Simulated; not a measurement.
# Relaxing YTl

Theory: DFT PBE, scalar-relativistic, plane waves, PAW. Settings: 420 eV cutoff, 12×12×12 k-mesh, Gaussian smearing of 0.10 eV, no spin polarisation.

What was changed: relaxed at 5 GPa.

Spin–orbit coupling is left out, which can shift energies with elements as heavy as these.

Other phases may be more stable at this pressure.

Input:

```yaml
crystal:
  lattice:
    - [3.7023088215, 0.0, 0.0]
    - [0.0, 3.7023088215, 0.0]
    - [0.0, 0.0, 3.7023088215]
  atoms:
    - { symbol: "Y", position: [0.5, 0.5, 0.5] }
    - { symbol: Tl, position: [0.0, 0.0, 0.0] }
basis:
  ecutwfc: 420
kpoints:
  mp_grid: { grid: [12, 12, 12] }
hamiltonian:
  xc: pbe
scf:
  occupations: { method: gaussian, width: 0.1 }
output:
  forces: true
  stress: true
  eigenvalues: true
relax:
  adjacent_minimum: "off"
  f_tol: 0.008
  max_steps: 50
  cell: { stress_tol: 0.08, p_target: 5.0 }
```

F is the free energy. Steps run on the plane waves of an earlier cell, but the last one, and at times one on the way, on a freshly chosen basis, so a repeated geometry can differ a little in energy. The relaxation lowers the enthalpy F + PV at the target pressure, so F itself can rise.

Steps:

```tsv
step	F − F(1) (eV)	largest force component (eV/Å)	V (Å³/atom)	P (GPa)
1	0.0000	0.000	25.374	5.21
2	-0.0076	0.000	25.496	4.85
3	-0.0044	0.000	25.444	5.00
4	-0.0044	0.000	25.444	5.00
```

Relaxed structure:

```yaml
crystal:
  lattice:
    - [3.70570, 0.00000, 0.00000]
    - [0.00000, 3.70570, 0.00000]
    - [0.00000, 0.00000, 3.70570]
  atoms:
    - { symbol: Y, position: [0.50000, 0.50000, 0.50000] }
    - { symbol: Tl, position: [0.00000, 0.00000, 0.00000] }
```

The structure is cubic, space group Pm-3m (No. 221). The conventional cell has a = 3.706 Å, b = 3.706 Å, c = 3.706 Å, α = 90.00°, β = 90.00°, γ = 90.00°. Y (site symmetry m-3m) has 8 Tl at 3.21 Å as nearest neighbours. Around Tl (site symmetry m-3m) lie 8 Y at 3.21 Å.

The run converged. The run took about 12 core-seconds.